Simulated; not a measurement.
**CdSe with oxygen replacing Se: field gradients at two levels of theory**

Cell: a supercell of CdSe (wurtzite type, P6_3mc) built from an entry of the Crystallography Open Database (COD), with the ions relaxed around the defect (PBE).

```cif
data_Cd16Se15O
_symmetry_space_group_name_H-M 'P3m1'
_symmetry_Int_Tables_number 156
_cell_length_a 8.6000
_cell_length_b 8.6000
_cell_length_c 14.0400
_cell_angle_alpha 90.000
_cell_angle_beta 90.000
_cell_angle_gamma 120.000
loop_
_atom_site_label
_atom_site_type_symbol
_atom_site_symmetry_multiplicity
_atom_site_Wyckoff_symbol
_atom_site_fract_x
_atom_site_fract_y
_atom_site_fract_z
Cd1 Cd 1 a 0.0000 0.0000 0.0300
Cd2 Cd 1 a 0.0000 0.0000 0.5068
Cd3 Cd 3 d 0.9969 0.4985 0.0043
Cd4 Cd 3 d 0.0046 0.5023 0.4971
Cd9 Cd 3 d 0.1467 0.8533 0.2418
Cd10 Cd 3 d 0.1664 0.8336 0.7584
Cd15 Cd 1 c 0.6667 0.3333 0.2500
Cd16 Cd 1 c 0.6667 0.3333 0.7456
O O 1 a 0.0000 0.0000 0.1913
Se18 Se 1 a 0.0000 0.0000 0.6939
Se19 Se 3 d 0.0041 0.5021 0.1924
Se20 Se 3 d 0.0054 0.5027 0.6880
Se25 Se 3 d 0.1631 0.8369 0.4321
Se26 Se 3 d 0.1624 0.8376 0.9483
Se31 Se 1 c 0.6667 0.3333 0.4399
Se32 Se 1 c 0.6667 0.3333 0.9352
```

One atom of each set is listed.

First run. Computed with an electronic-structure code: DFT, PBE, plane waves and PAW, scalar-relativistic, 420 eV cutoff, Γ-centred 3×3×2 k-points, Fermi–Dirac smearing 0.01 eV.

```csv
site,V_zz (10²¹ V/m²),η
Cd1,-3.36,0.00
Cd2,-1.52,0.00
Cd3,1.20,0.66
Cd9,-3.40,0.55
Cd10,-1.18,0.10
Cd15,1.30,0.00
Cd16,1.48,0.00
O,-0.88,0.00
Se19,7.83,0.43
Se20,2.18,0.00
Se25,4.56,0.25
Se26,5.38,0.56
Se31,-0.97,0.00
Se32,1.08,0.00
```

Second run. The same atoms and settings, except that the functional is r2SCAN and the cutoff is 500 eV.

**Question.** Given the first result, estimate the second.

**Answer.** 

| site | V_zz | η | change of V_zz |
| --- | --- | --- | --- |
| Cd1 | -3.67 | 0.00 | -0.31 |
| Cd2 | -1.68 | 0.00 | -0.16 |
| Cd3 | 1.28 | 0.65 | +0.08 |
| Cd9 | -3.76 | 0.52 | -0.36 |
| Cd10 | -1.25 | 0.09 | -0.07 |
| Cd15 | 1.43 | 0.00 | +0.13 |
| Cd16 | 1.62 | 0.00 | +0.14 |
| O | -0.88 | 0.00 | 0.00 |
| Se19 | 7.69 | 0.43 | -0.14 |
| Se20 | 2.11 | 0.03 | -0.07 |
| Se25 | 4.54 | 0.25 | -0.02 |
| Se26 | 5.29 | 0.57 | -0.09 |
| Se31 | -0.87 | 0.00 | +0.10 |
| Se32 | 0.98 | 0.00 | -0.10 |

The largest change of V_zz is on Cd9, from -3.40 to -3.76. In per cent, |V_zz| changes by +6 to +11 on Cd, 0 on O, -10 to -1 on Se (all sites that start above 0.5). The table leaves out 2 of the 16 sites, with |V_zz| up to 1.93; their tensors move by 0.08 at most along any direction. The statements above cover all sites.

The defect repeats with the cell of 32 atoms, so it feels its images: sites between two images don't show the values beside a lone defect, and zeros or small values of η there can come from the images' arrangement. Cd and Se carry a gradient in the pure host already, so the values there aren't the defect's effect alone. The relaxation keeps the site symmetry 3m of the start, so the impurity can move only along its axis; a start off the site could end lower. Without spin–orbit coupling (the program notes it for Cd) the gradients can shift by some per cent, and by up to a factor of two, as the program warns.
For the first run: With a gap of 0.3 eV on this mesh, small gradients can still move by 0.1 × 10²¹ V/m² or more as the k-mesh gets denser.
For the second run: With a gap of 0.7 eV on this mesh, small gradients can still move by 0.1 × 10²¹ V/m² or more as the k-mesh gets denser.

Time and hardware: of two timed runs behind this (inputs of 32 atoms), the shorter needed 2.4 min of wall time and the longer 7 min, on 4 threads of Arm Neoverse V1 or Intel Xeon Platinum 8259CL (Skylake/Cascade Lake). Launch command: `dft run input.yaml --threads 4 --pin off --max-ram 8192MiB --backend cpu --events-out ev --progress --plain --runs-dir out`. The machines were shared with other jobs. The program was a development build.
